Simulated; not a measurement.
**Does relaxation matter for the field gradients of Al4C3?**

Start: a COD entry, taken as it stands.

```cif
data_Al4C3
_symmetry_space_group_name_H-M 'R-3m:H'
_symmetry_Int_Tables_number 166
_cell_length_a 3.3290
_cell_length_b 3.3290
_cell_length_c 24.9800
_cell_angle_alpha 90.000
_cell_angle_beta 90.000
_cell_angle_gamma 120.000
loop_
_atom_site_label
_atom_site_type_symbol
_atom_site_symmetry_multiplicity
_atom_site_Wyckoff_symbol
_atom_site_fract_x
_atom_site_fract_y
_atom_site_fract_z
Al1 Al 6 c 0.0000 0.0000 0.1280
Al3 Al 6 c 0.0000 0.0000 0.2930
C5 C 6 c 0.0000 0.0000 0.2170
C7 C 3 a 0.0000 0.0000 0.0000
```

One atom of each set is listed; the run and its k-mesh use a cell of 7 atoms with edges of 8.55, 8.55, 8.55 Å.

All values are calculated (DFT, r2SCAN, plane waves and PAW, scalar-relativistic, 500 eV cutoff, Γ-centred 11×11×11 k-points, Fermi–Dirac smearing 0.01 eV), not measured.

The largest force at the start is 0.68 eV/Å. Relaxing the ions at fixed cell moves them by 0.053 Å at most (atom 1, Al) and 0.029 Å rms.

```
site  moved (Å)   first shell before    first shell after  V_zz before (10²¹ V/m²)  η before
 Al1      0.053   4 C at 1.94–2.22 Å   4 C at 1.95–2.17 Å                     5.37      0.00
 Al3      0.012   4 C at 1.90–2.17 Å   4 C at 1.92–2.16 Å                    -4.20      0.00
  C5      0.005  5 Al at 1.90–2.22 Å  5 Al at 1.92–2.17 Å                     1.06      0.00
  C7      0.000       6 Al at 2.17 Å       6 Al at 2.16 Å                    -0.52      0.00
```

(1) What are V_zz and η after the relaxation?

## Answers

(1) 

```json
{"site": "Al1", "V_zz after": "4.63", "η after": "0.00", "change of V_zz": "-0.74"}
{"site": "Al3", "V_zz after": "-4.00", "η after": "0.00", "change of V_zz": "+0.20"}
{"site": "C5", "V_zz after": "1.11", "η after": "0.00", "change of V_zz": "+0.05"}
{"site": "C7", "V_zz after": "-0.71", "η after": "0.00", "change of V_zz": "-0.19"}
```

The largest change of V_zz is on Al1, from 5.37 to 4.63. In per cent, |V_zz| changes by -14 to -5 on Al, +4 to +36 on C (all sites that start above 0.5).

With these PAW files V_zz is typically within 2 to 3 % of all-electron values, but misses above 10 % occur on Al.

Of two timed runs behind this (inputs of 7 atoms), the shorter took 37 s of wall time and the longer 1.8 min, on one thread of Arm Neoverse V2. Launch command: `dft run input.yaml --threads 1 --pin off --max-ram 3072MiB --backend cpu --events-out ev --progress --plain --runs-dir out`. The hosts were shared, and the program was a development build.
